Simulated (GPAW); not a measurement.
The system is SnAu5.

```xyz
6
Lattice="2.5460 1.4699 4.7777 -2.5460 1.4699 4.7777 0.0000 -2.9399 4.7777" Properties=species:S:1:pos:R:3 pbc="T T T"
Au   -1.6618    0.0000    7.1665
Au    0.8309    1.4391    7.1665
Au    0.8309   -1.4391    7.1665
Au    0.0000    0.0000    4.7399
Au    0.0000    0.0000    9.5931
Sn    0.0000    0.0000    0.0000
```

Base run:

- Program: GPAW 26.7.0
- Functional: PBEsol
- Potentials or basis: PAW data sets generated in the run's folder for this functional
- Cutoff: 600 eV
- Basis: pw
- k mesh: 6 × 6 × 6
- Occupations: fermi-dirac, width 0.05 eV
- Spin: no spin polarisation

Its results: pressure 1.8 GPa; largest force 0.091 eV/Å.

**Question.** The run is repeated on the same cell with these changes: k mesh from 6 × 6 × 6 to 4 × 4 × 4. What comes out?

**Answer.** Pressure 1.1 GPa; largest force 0.138 eV/Å.

Caveats: some runs use coarse meshes; with these Cu and Au data sets, volumes or pressures lay over 1.5 % or 2 GPa off other programs in two to four cells of ten.

Not every run made on this cell is shown here.

Wall-clock times with 6 atoms in the input: PBEsol single point, 2.6 min; PBEsol band structure, 5 min. They ran on one thread of Arm Neoverse V2. This isn't a like-for-like benchmark. The hosts were shared with other jobs.
